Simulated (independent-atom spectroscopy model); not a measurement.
# SmGa₂: electron backscattering and penetration

Material: SmGa₂, density 7.406 g/cm³ (from a cell in the Crystallography Open Database). Monte Carlo simulation with 6000 electron tracks, free-atom Dirac elastic cross sections and the Joy-Luo stopping power; no straggling, secondaries or channelling.

Beam tilt 70° from the normal.

```
beam (keV)  backscatter coefficient  mean exit energy / beam energy  depth holding 99 % of tracks (nm)  median deposition depth (nm)  radius holding 90 % of exits (nm)
         3                     0.61                            0.79                                 59                            13                                 36
        15                     0.64                            0.83                                680                           180                                400
        50                     0.65                            0.85                               5200                          1400                               2700
```

Run: 1.6 s of CPU time on 1 thread of Intel(R) Xeon(R) Processor @ 2.60GHz (shared host), peak memory 0.87 GiB.
